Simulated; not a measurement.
PbS: energy above lowest point and pressure as volume scale varies

Results calculated with an electronic-structure code, not measured. Free energy against uniform scaling of the volume at fixed shape and fractions; periodic cell, basis, potentials, k mesh and filling as listed.

The cell before it is scaled or strained (space group Cmc2_1, No. 36):
```
PbS
1.0
      2.0840    -3.6128     0.0000
      2.0840     3.6128     0.0000
      0.0000     0.0000     7.6594
Pb S
2 2
Direct
  0.00103 0.99897 0.48673
  0.99897 0.00103 0.98673
  0.66714 0.33286 0.69247
  0.33286 0.66714 0.19247
```

Settings of every row: functional LDA; dispersion none; potentials PAW; wave cutoff 420 eV; density cutoff 1680 eV; k mesh 6x6x4; k shift 0x0x0; occupations fixed; smearing width 0 eV; spin none.

Limits: coarse k mesh, up to 40 meV an atom off; no spin-orbit coupling, which can matter with elements this heavy; the cell comes from a prototype or a list of computed structures and needn't be the stable phase.

```csv
row,volume scale,V (Å³/atom),energy above lowest point (meV/atom),pressure (GPa)
1,0.8846,25.507,0,1.26
2,0.9231,26.617,0.6,-1.32
3,0.9615,27.724,17.1,-3.38
4,1,28.834,?,?
5,1.0385,29.944,85.6,-6.3
6,1.0769,31.051,132.8,-7.31
```

Question: what energy above lowest point and pressure should row 4 give?

Worked fit of energy above lowest point. Take u = (V_r/V)^(2/3) − 1 with V_r = 27.724 Å³ an atom, which is twice the finite (Eulerian) strain; such expansions in the strain, on which the Birch-Murnaghan equation of state is built, carry the rest volume and the bulk modulus. The shown rows have u = 0.05714, 0.02754, 0, -0.05006, -0.07277. Least squares give energy above lowest point = 17.1 − 868.2 × u + 9937 × u² meV/atom; a straight line predicts inner rows, each left out in turn, worse (root mean square 19 against 0.18 meV/atom). The rows lie off it by 0.1, -0.1, 0.0, 0.1, -0.1. Its lowest point lies at u = 0.0437, or V = 26 Å³ an atom, and the curvature there gives the bulk modulus at fixed shape and fractions, B = (4/9)(1 + u)² E″(u)/V = 59.3 GPa. Letting shape and atoms relax would as a rule lower it, by much in layered, chain or molecular crystals. The withheld row has u = -0.02583, so the fit gives 17.1 − 868.2 × (-0.02583) + 9937 × (-0.02583)² = 46.2 meV/atom.

The calculation gave 46.3 meV/atom. The fit lies 0.1 meV/atom (0.075 % of the column's range) below it, one unit of the last digit.

Worked fit of pressure. Take u = (V_r/V)^(2/3) − 1 with V_r = 27.724 Å³ an atom, which is twice the finite (Eulerian) strain; such expansions in the strain, on which the Birch-Murnaghan equation of state is built, carry the rest volume and the bulk modulus. The shown rows have u = 0.05714, 0.02754, 0, -0.05006, -0.07277. Least squares give pressure = −3.376 + 69.13 × u + 208.7 × u² GPa; a straight line predicts inner rows, each left out in turn, worse (root mean square 0.4 against 0.015 GPa). The rows lie off it by 0.00, -0.01, 0.00, 0.01, -0.01. The pressure vanishes at u = 0.0432, or V = 26.02 Å³ an atom, and there the bulk modulus at fixed shape and fractions is B = −V dP/dV = (2/3)(1 + u) dP/du = 60.6 GPa. Letting shape and atoms relax would as a rule lower it, by much in layered, chain or molecular crystals. The withheld row has u = -0.02583, so the fit gives −3.376 + 69.13 × (-0.02583) + 208.7 × (-0.02583)² = -5.02 GPa.

The calculation gave -5.01 GPa. The fit lies 0.01 GPa (0.12 % of the column's range) below it, one unit of the last digit.

Run times: 6 timed runs behind this (inputs of 4 atoms) took 4.8 to 5.7 s of wall time each (median 5.2 s), on one thread of Intel Xeon at 2.3 GHz. The hosts were shared, so the times are rough. The program was a development build.
